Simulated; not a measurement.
Structure from Materials Project entry mp-10192 (possibly hypothetical), not relaxed further.

An input for LuP: DFT, LDA, all-electron LAPW, scalar-relativistic.

Command: `dft run input.yaml --threads 1 --pin off --max-ram 2048MiB --backend cpu --events-out ev --progress --plain --runs-dir out` The run took 19 s on 1 thread of Arm Neoverse V2 (shared host).

```yaml
crystal:
  lattice:
    - [0.0, 2.7618574834, 2.7618574834]
    - [2.7618574834, 0.0, 2.7618574834]
    - [2.7618574834, 2.7618574834, 0.0]
  atoms:
    - { symbol: Lu, position: [0.0, 0.0, 0.0] }
    - { symbol: P, position: [0.5, 0.5, 0.5] }
kpoints:
  mp_grid: { grid: [11, 11, 11] }
  band_path:
    path:
      - [0.0, 0.0, 0.0]
      - [0.5, 0.0, 0.5]
      - [0.625, 0.25, 0.625]
      - [0.375, 0.375, 0.75]
      - [0.0, 0.0, 0.0]
      - [0.5, 0.5, 0.5]
      - [0.5, 0.25, 0.75]
      - [0.5, 0.0, 0.5]
    npoints: 14
scf:
  occupations: { method: fermi_dirac, width: 0.03 }
hamiltonian:
  xc: lda
  pseudopotentials: { kind: all_electron, lapw: { basis_error: 0.0005 } }
output:
  forces: true
  stress: true
  eigenvalues: true
  populations: true
  dos: { projected: true, de: 0.2, e_range: [-14, 8] }
```

Set-up and iterations as logged by the program (the results part is left out, to be predicted):

```
Lu: projections on atomic orbitals take those of the free atom 1s2 2s2 2p6 3s2 3p6 3d10 4s2 4p6 4d10 4f14 5s2 5p6 5d1 6s2, of charge +0.00 (hamiltonian.pseudopotentials.projection_atoms)
P: projections on atomic orbitals take those of the free atom 1s2 2s2 2p6 3s2 3p3, of charge +0.00 (hamiltonian.pseudopotentials.projection_atoms)
LAPW: plane waves up to 7.746 Å⁻¹, error target 5.0e-4 eV per atom; small_component_spin mean_spin; P in spheres of 1.173 Å, 13 of its electrons in bands, Dirac shells []; Lu in spheres of 1.589 Å, 35 of its electrons in bands, Dirac shells []
Engine: dft
Pseudopotentials: kind: all_electron
Pseudopotential: Lu, LAPW, valence charge 35, Koelling and Harmon's equation, gaussian nucleus
Pseudopotential: P, LAPW, valence charge 13, Koelling and Harmon's equation, gaussian nucleus
Functional definition: SPW92
  exchange = slater_x
  correlation = pw_c
Crystal: 2 atoms, lattice volume = 42.134 Å³
Basis set: ecut = 228.6124782637552 eV, 331 PW (Γ), exchange–correlation at level 2
Bands: 29, of which v1, the nominal top of the filled ones, is band 24 counted from 1 (23 counted from 0)
Symmetry: 48 space group operations
Space group: Fm-3m (ITA 225), of the structure as read, at distance tolerance 3.5e-5 Å
k-points: 56 of 1331
Non-local potential: Lu, projectors of the file, none
Non-local potential: P, projectors of the file, none
Initial density: superposition of atomic densities (chi_scale 0.1, normalization cell, long waves kept (reshape's long-wave potential 0.00 eV rms))
Initial wavefunctions: plane waves of lowest kinetic energy (no species holds an atomic orbital)
Functional: x = slater, c = lda
iter 1 solved again at ethr=2.84e-3 eV; its pass at ethr=1.00e-1 eV (dr2=1.36e0 eV) is discarded
SCF iter   1: F=—  HF=-405286.861446 eV  |F-HF|=—  |Δ(HF+E_count)|=         —  Δρ=4.07e-2  dr2=1.37e0  ethr=2.84e-3  ⟨swp⟩=2.0  Hψ=10271  notcnv=0
iter 2 solved again at ethr=1.67e-4 eV; its pass at ethr=2.84e-3 eV (dr2=8.02e-2 eV) is discarded
SCF iter   2: F=—  HF=-405286.503733 eV  |F-HF|=—  |Δ(HF+E_count)|=   3.58e-1  Δρ=1.28e-2  dr2=8.02e-2  ethr=1.67e-4  ⟨swp⟩=2.0  Hψ=8416  notcnv=0
SCF iter   3: F=—  HF=-405286.359572 eV  |F-HF|=—  |Δ(HF+E_count)|=   1.44e-1  Δρ=6.31e-3  dr2=1.66e-2  ethr=1.67e-4  ⟨swp⟩=3.0  Hψ=5170  notcnv=0
SCF iter   4: F=—  HF=-405286.348615 eV  |F-HF|=—  |Δ(HF+E_count)|=         —  Δρ=3.35e-3  dr2=4.30e-3  ethr=3.47e-5  ⟨swp⟩=2.0  Hψ=4796  notcnv=0
the basis was enlarged: its passes take 3.0 MiB over the memory plan, 1 of 1 planned eigensolver slots
SCF iter   5: F=—  HF=-405286.347822 eV  |F-HF|=—  |Δ(HF+E_count)|=   7.93e-4  Δρ=4.42e-4  dr2=4.53e-5  ethr=8.96e-6  ⟨swp⟩=2.0  Hψ=4760  notcnv=0
SCF iter   6: F=—  HF=-405286.347824 eV  |F-HF|=—  |Δ(HF+E_count)|=   1.94e-6  Δρ=6.91e-5  dr2=1.50e-6  ethr=9.44e-8  ⟨swp⟩=2.0  Hψ=4762  notcnv=0
SCF iter   7: F=-405286.347825 eV  HF=-405286.347825 eV  |F-HF|=6.98e-10  |Δ(HF+E_count)|=   4.07e-7  Δρ=7.13e-6  dr2=1.61e-8  ethr=3.13e-9  ⟨swp⟩=2.0  Hψ=4762  notcnv=0
```

What pressure will this run report?

-6.42 GPa (positive in compression).

Is there a band gap?

none: bands cross the Fermi level, a metal.
